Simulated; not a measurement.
## Bi on a Sn site in SnO2, calculated

All numbers are calculated (PBEsol, collinear spin where a state has unpaired electrons to hold, no spin-orbit coupling; PAW set soft_2, 420 eV, k-mesh 3×3×3), not measured.

The relaxed host crystal (Kohn–Sham gap 0.92 eV over the whole zone):

```
Sn O
1.0
     4.76844    0.00000    0.00000
     0.00000    4.76844    0.00000
     0.00000    0.00000    3.21240
Sn O
2 4
Direct
  0.50000 0.50000 0.50000
  0.00000 0.00000 0.00000
  0.19375 0.80625 0.50000
  0.80625 0.19375 0.50000
  0.30625 0.30625 0.00000
  0.69375 0.69375 0.00000
```

Supercell of 24 atoms, rows of the matrix [[-1,1,0],[-1,-1,0],[1,0,2]] times the cell vectors; Bi on a Sn site at (0.500, 0.500, 0.500) in fractions of the cell above. Atoms are relaxed at the host's cell; charged cells sit in a uniform background. The cell loses 1 of its 8 Sn, so this is a heavily doped crystal.

The defect was relaxed in the charges 0, -1. Distances from the Bi atom (Å), by shell of the perfect crystal:

| shell | perfect crystal | state A | state B |
| --- | --- | --- | --- |
| 6 O | 2.07 | 2.16 (2.13 to 2.18) | 2.22 (2.16 to 2.26) |

| state | moment of the cell (μB) | moment on Bi (μB) | gap of the cell on the mesh (eV) | carriers |
| --- | --- | --- | --- | --- |
| A | 0.00 | 0.00 | 0.00 | in a band of the host or near its edge |
| B | 0.00 | 0.00 | 0.80 | in a band of the host or near its edge |

On this mesh the host's own supercell has a gap of 0.92 eV.

Which state has which charge?

A has charge 0; B has charge -1.

At charges 0 and -1 a carrier lies in a band of the host or at its edge (levels aligned by the semicore states), so it isn't shown to be bound to the defect (semilocal functionals spread carriers too far and can miss a bound one), and no level is taken from those states.

No formation energy is given, since the neutral cell holds a carrier in a band.

Caveats: at charge 0: net starting moment lost, the odd electron ends without a moment, so a state with one unpaired electron may lie lower; semilocal functionals make gaps too small, which shifts levels too; small supercell, so energies and levels can be off by tenths of an eV; the atoms kept the symmetry of the start, so a distorted state could lie lower.

Cost: 6 of the runs behind this took 2.2 to 55 s of wall time each (median 12 s), on 8 threads of Arm Neoverse V1. Of these: PBEsol single point (24 atoms), 2.2 s; PBEsol cell relaxation (6 atoms), 5.2 s; PBEsol phonon run, 29 s; PBEsol relaxation (2 runs, 24 atoms), 18 to 55 s each. Launch command: `dft run input.yaml --threads 8 --pin off --max-ram 16384MiB --backend cpu --events-out ev --progress --plain --runs-dir out`. The times give a sense of scale, and aren't a controlled comparison. The machines were shared with other jobs. The program was a development build.
